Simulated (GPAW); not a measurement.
The system is MgB2.

```
Mg B
1.0
     3.08500    0.00000    0.00000
    -1.54250    2.67169    0.00000
     0.00000    0.00000    3.52300
Mg B
1 2
Direct
  0.00000 0.00000 0.00000
  0.66667 0.33333 0.50000
  0.33333 0.66667 0.50000
```

| Property | Result |
| --- | --- |
| Program | GPAW 26.7.0 |
| Task | relaxation of cell and atoms |
| Functional | OLYP |
| Dispersion | D3(BJ) |
| Potentials or basis | PAW data sets generated in the run's folder for this functional |
| Cutoff | 800 eV |
| Basis | pw |
| k mesh | 7 × 7 × 5 |
| Occupations | fermi-dirac, width 0.05 eV |
| Spin | no spin polarisation |

At the start: pressure -15.0 GPa; volume 9.68 Å³/atom.

How do energy, volume and symmetry change on relaxing?

Over 29 steps the energy falls by 47.3 meV/atom and the volume is 8.71 Å³/atom (-10.0 %); space group P6/mmm (No. 191, to 0.05 Å).

Step by step:
| step | energy change (eV) | largest force (eV/Å) | pressure (GPa) | volume (Å³) |
| --- | --- | --- | --- | --- |
| 1 | 0.0000 | 0.0000 | -15.01 | 29.04 |
| 2 | -0.0233 | 0.0000 | -13.87 | 28.78 |
| 3 | -0.0623 | 0.0000 | -11.57 | 28.28 |
| 4 | -0.1031 | 0.0000 | -8.12 | 27.60 |
| 5 | -0.1310 | 0.0000 | -3.59 | 26.82 |
| 6 | -0.1358 | 0.0000 | 1.70 | 26.01 |
| 7 | -0.1360 | 0.0000 | 1.64 | 26.02 |
| 8 | -0.1364 | 0.0000 | 1.53 | 26.03 |
| 9 | -0.1369 | 0.0000 | 1.38 | 26.05 |
| 10 | -0.1376 | 0.0000 | 1.18 | 26.07 |
| 11 | -0.1383 | 0.0000 | 0.94 | 26.10 |
| 12 | -0.1391 | 0.0000 | 0.68 | 26.12 |
| 13 | -0.1398 | 0.0000 | 0.40 | 26.15 |
| 14 | -0.1405 | 0.0000 | 0.08 | 26.19 |
| 15 | -0.1410 | 0.0000 | -0.26 | 26.22 |
| 16 | -0.1415 | 0.0000 | -0.58 | 26.25 |
| 17 | -0.1417 | 0.0000 | -0.82 | 26.27 |
| 18 | -0.1417 | 0.0000 | -0.81 | 26.27 |
| 19 | -0.1417 | 0.0000 | -0.79 | 26.27 |
| 20 | -0.1418 | 0.0000 | -0.76 | 26.26 |
| 21 | -0.1418 | 0.0000 | -0.72 | 26.25 |
| 22 | -0.1418 | 0.0000 | -0.67 | 26.25 |
| 23 | -0.1418 | 0.0000 | -0.61 | 26.24 |
| 24 | -0.1418 | 0.0000 | -0.55 | 26.23 |
| 25 | -0.1419 | 0.0000 | -0.47 | 26.22 |
| 26 | -0.1419 | 0.0000 | -0.37 | 26.20 |
| 27 | -0.1419 | 0.0000 | -0.26 | 26.18 |
| 28 | -0.1419 | 0.0000 | -0.13 | 26.16 |
| 29 | -0.1419 | 0.0000 | 0.01 | 26.14 |

Final structure:
```yaml
crystal:
  lattice:
    - [2.99542, 0.00000, 0.00000]
    - [-1.49771, 2.59411, 0.00000]
    - [0.00000, 0.00000, 3.36435]
  atoms:
    - { symbol: Mg, position: [0.00000, 0.00000, 0.00000] }
    - { symbol: B, position: [0.66667, 0.33333, 0.50000] }
    - { symbol: B, position: [0.33333, 0.66667, 0.50000] }
```

Caveat: the real-space grid changes only in steps as the cell moves; pairwise dispersion overbinds metals, which lowers pressure and volume.

Run time: the OLYP+D3(BJ) cell relaxation behind this (3 atoms in its input) needed 2.4 min (wall time) on one thread of Arm Neoverse V1. The host was shared, so the time is rough.
